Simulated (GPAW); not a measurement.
TiP:

```
CELL_PARAMETERS angstrom
4.23391 0.00000 0.00000
-2.11696 3.66667 0.00000
0.00000 0.00000 4.87092
ATOMIC_POSITIONS crystal
Ti 0.33333 0.66667 0.25000
Ti 0.66667 0.33333 0.75000
P 0.66667 0.33333 0.25000
P 0.33333 0.66667 0.75000
```

The cell comes from a database or a generator and needn't be the stable form of this composition.

Base run:

```yaml
Program: GPAW 26.7.0
Functional: PBEsol
Potentials_or_basis: PAW data sets generated in the run's folder for this functional
Cutoff: 600 eV
Basis: pw
k_mesh: 6 × 6 × 5
Occupations: fermi-dirac, width 0.05 eV
Spin: no spin polarisation
Hubbard_terms: Ti d U = 8 eV
```

Its results: pressure 3.9 GPa.

Task: The run is repeated on the same cell with these changes: hubbard terms from Ti d U = 8 eV to none. What comes out?

Result: Pressure -3.5 GPa.

Caveats: U without spin polarisation on a metal has little footing (some runs); the U is typed as a test and isn't derived for this compound (some runs).

Wall-clock times with 4 atoms in the input: PBEsol band structure, 2.1 min; PBEsol+U band structure, 2.7 min. They ran on one thread of Arm Neoverse V2. This isn't a like-for-like benchmark. The hosts were shared, so the times are rough.
